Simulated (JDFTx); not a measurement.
Set up this calculation in JDFTx 1.7.0 (patched build), as the native input.

- Task: single point
- Functional: RPBE
- Potentials or basis: PseudoDojo-SR-PBE-0.5-standard with smoothed tails
- Cutoff: 1143 eV
- Density cutoff: 9143 eV
- k mesh: 9 × 9 × 5
- Occupations: gaussian, width 0.05 eV
- Spin: no spin polarisation
- Local potential set to -Z/r beyond: 6 bohr
- Density cutoff over wavefunction cutoff: 8
- Max SCF steps: 100
- SCF threshold on the energy: 1e-09 Ha
- Solver of the electrons: scf
- Further solve for the empty bands: yes

The system is TiS2.

```
CELL_PARAMETERS angstrom
3.41200 0.00000 0.00000
-1.70600 2.95488 0.00000
0.00000 0.00000 5.69500
ATOMIC_POSITIONS crystal
Ti 0.00000 0.00000 0.00000
S 0.66667 0.33333 0.75000
S 0.33333 0.66667 0.25000
```

One way to write it, as run:

TiS2.in

```
include TiS2.lattice
coords-type Lattice
include TiS2.ionpos

ion-species pseudo/Ti.upf
ion-species pseudo/S.upf
elec-cutoff 42 336
elec-ex-corr gga-x-rpbe gga-c-pbe
kpoint-folding 9 9 5
elec-smearing Gauss 0.00091873305
elec-n-bands 18
electronic-SCF nIterations 100 energyDiffThreshold 1e-09
electronic-minimize nIterations 30 energyDiffThreshold 1e-7
converge-empty-states yes
forces-output-coords Cartesian

dump-name run.$VAR
dump End Ecomponents EigStats BandEigs Kpoints Forces Stress
```

TiS2.lattice

```
lattice \
    6.4477455372    -3.2238727686     0.0000000000 \
    0.0000000000     5.5839114323     0.0000000000 \
    0.0000000000     0.0000000000    10.7619902797
```

TiS2.ionpos

```
ion Ti     0.0000000000     0.0000000000     0.0000000000 1
ion S      0.6666666667     0.3333333333     0.7500000000 1
ion S      0.3333333333     0.6666666667     0.2500000000 1
```

Potentials or basis: PseudoDojo-SR-PBE-0.5-standard with smoothed tails.

The run is started by

```bash
$ jdftx -c 1 -i TiS2.in -o TiS2.out
```

Results of the run:

```
Pressure               : 2.9 GPa
Largest force          : 0.107 eV/Å
Band gap on the k mesh : none (metal or under the smearing width)
Loewdin charges        : Ti +0.82; S -0.34 e
```

Caveat: the empty levels aren't tightly converged; the potentials were made for another functional, which shifts forces and pressure.

Run time: 4.8 min on 1 thread of Arm Neoverse V2 (shared host), peak memory 0.34 GiB.
